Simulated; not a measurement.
**Relaxation of AlP**

All numbers below come from DFT PBE, scalar-relativistic, plane waves, PAW. (420 eV cutoff, 12×12×4 k-mesh, Gaussian smearing of 0.02 eV, no spin polarisation)

What was changed: biaxial strain in the a-b plane, c and atoms relaxed: -1.5 %.

Command:

```bash
dft run input.yaml --threads 1 --pin off --max-ram 2560MiB --backend cpu --events-out ev --progress --plain --runs-dir out
```

Input:

```yaml
crystal:
  lattice:
    - [3.8293080865, 0.0, 0.0]
    - [-1.9146540433, 3.3162780818, 0.0]
    - [0.0, 0.0, 6.4382700116]
  atoms:
    - { symbol: Al, position: [0.3333333333, 0.6666666667, 4.6839e-05] }
    - { symbol: Al, position: [0.6666666667, 0.3333333333, 0.500046839] }
    - { symbol: P, position: [0.3333333333, 0.6666666667, 0.374953161] }
    - { symbol: P, position: [0.6666666667, 0.3333333333, 0.874953161] }
basis:
  ecutwfc: 420
kpoints:
  mp_grid: { grid: [12, 12, 4] }
hamiltonian:
  xc: pbe
scf:
  occupations: { method: gaussian, width: 0.02 }
output:
  forces: true
  stress: true
  eigenvalues: true
  write_density: true
  write_potential: true
  elf: true
  volumetric_format: npy
relax:
  adjacent_minimum: "off"
  f_tol: 0.008
  max_steps: 40
  cell: { stress_tol: 0.015, fix: [a, b, gamma] }
```

F is the free energy. Steps run on the plane waves of an earlier cell, but the last one, and at times one on the way, on a freshly chosen basis, so a repeated geometry can differ a little in energy. The held parts of the cell keep their stress, so P needn't end at zero.

Steps:

| step | F − F(1) (eV) | largest force component (eV/Å) | V (Å³/atom) | P (GPa) |
| --- | --- | --- | --- | --- |
| 1 | 0.0000 | 0.221 | 20.440 | 1.92 |
| 2 | -0.0045 | 0.088 | 20.434 | 1.88 |
| 3 | -0.0054 | 0.000 | 20.412 | 1.95 |
| 4 | -0.0054 | 0.000 | 20.412 | 1.95 |

Relaxed structure:

```yaml
crystal:
  lattice:
    - [3.82931, 0.00000, 0.00000]
    - [-1.91465, 3.31628, 0.00000]
    - [0.00000, 0.00000, 6.42960]
  atoms:
    - { symbol: Al, position: [0.33333, 0.66667, 0.00180] }
    - { symbol: Al, position: [0.66667, 0.33333, 0.50180] }
    - { symbol: P, position: [0.33333, 0.66667, 0.37320] }
    - { symbol: P, position: [0.66667, 0.33333, 0.87320] }
```

Symmetry: P6_3mc, No. 186, hexagonal system. Conventional cell: a = 3.829 Å, b = 3.829 Å, c = 6.430 Å, α = 90.00°, β = 90.00°, γ = 120.00°. Around Al (site symmetry 3m) lie 4 P at 2.36 to 2.39 Å. P (site symmetry 3m) has 4 Al at 2.36 to 2.39 Å as nearest neighbours.

The run converged. The run took 25 s on 1 thread of Intel(R) Xeon(R) Platinum 8259CL CPU @ 2.50GHz (Skylake/Cascade Lake) (shared host), peak memory 0.46 GiB.